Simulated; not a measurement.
Space group R-3m:H (No. 166). a = 3.689 Å, b = 3.689 Å, c = 27.982 Å, α = 90.00°, β = 90.00°, γ = 120.00°
```
atom site symmetry x y z
   Y    6c        3m  0.3333  0.6667  0.8838
  Cl    6c        3m  0.6667  0.3333  0.7201
```

Equation of state of this YCl structure (not necessarily the ground state), with shape and atoms relaxed at each volume where symmetry leaves them free. It has no gap at any of these volumes. Level of theory: DFT PBE+D3(BJ), scalar-relativistic, plane waves, PAW.

Plane waves to 420 eV, a k mesh through Γ of 12×12×12 on the computed 4-atom cell and Gaussian smearing (0.10 eV); no spin polarisation.

```tsv
V (Å³/atom)	E − E(largest V) (meV/atom)	P (GPa)
24.187	31.13	5.24
25.012	9.19	3.45
25.836	-4.43	2.02
26.661	-11.40	0.87
27.485	-13.19	0.00
28.310	-11.14	-0.66
29.134	-7.05	-0.93
30.234	0.00	-1.04
```

Problem. Fit a third-order Birch–Murnaghan equation to E(V).

Solution. V0 = 27.45 Å³/atom, B0 = 23 GPa, B0' = 11.1. B0' is unusual or poorly fixed by this range.

Wall times with 4 atoms in the input, where recorded: PBE+D3(BJ) fixed-volume relaxation (7 runs), 1.8 to 3.4 min each; PBE+D3(BJ) cell relaxation, 3.7 min. They ran on one thread of Arm Neoverse V1. The times give a sense of scale, and aren't a controlled comparison. The hosts were shared with other jobs. The program was a development build.
